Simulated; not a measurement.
Write the native input for the program that does the following.

```
Task                : single point
Functional          : PBE
Potentials or basis : all-electron LAPW, scalar-relativistic
Cutoff              : 276 eV (chosen from the basis error)
Basis error allowed : 0.001 eV/atom
k mesh              : 8 × 8 × 8
Occupations         : fermi-dirac, width 0.05 eV
Spin                : no spin polarisation
```

Crystal: CaF2 (Fluorite).

```
Ca F
1.0
     0.00000    2.73100    2.73100
     2.73100    0.00000    2.73100
     2.73100    2.73100    0.00000
Ca F
1 2
Cartesian
  -0.0491 0.0212 0.0300
  4.1303 4.0994 4.0892
  1.3152 1.3500 1.3442
```

The cell isn't the ideal one: atoms moved at random, drawn with an rms of 0.05 Å.

The input as run:

input.yaml

```yaml
crystal:
  lattice:
    - [0.0, 2.731, 2.731]
    - [2.731, 0.0, 2.731]
    - [2.731, 2.731, 0.0]
  atoms:
    - { symbol: Ca, position: [0.01836, -0.007385, -0.010609] }
    - { symbol: F, position: [0.742994, 0.754325, 0.758069] }
    - { symbol: F, position: [0.252469, 0.239748, 0.241844] }
kpoints:
  mp_grid: { grid: [8, 8, 8] }
scf:
  occupations: { method: fermi_dirac, width: 0.05 }
hamiltonian:
  xc: pbe
  pseudopotentials: { kind: all_electron, lapw: { basis_error: 0.001 } }
output:
  forces: true
  stress: true
  eigenvalues: true
  populations: true
```

Potentials or basis: all-electron LAPW, scalar-relativistic.

The run is started by

```bash
$ dft run input.yaml --threads 2 --pin off --max-ram 6144MiB --backend cpu --events-out ev --progress --plain --runs-dir out
```

Results of the run:

| Item | Value |
| --- | --- |
| Pressure | 2.5 GPa |
| Largest force | 0.403 eV/Å |
| Band gap on the k mesh | 7.27 eV, indirect (least direct gap 7.52 eV) |
| Loewdin charges | Ca +1.73; F -0.77 e |

Caveat: the atomic charges don't sum to the cell's charge.

It took 23 s on 2 threads of Intel(R) Xeon(R) 6975P-C (Granite Rapids), on a shared host, peak memory 0.67 GiB.
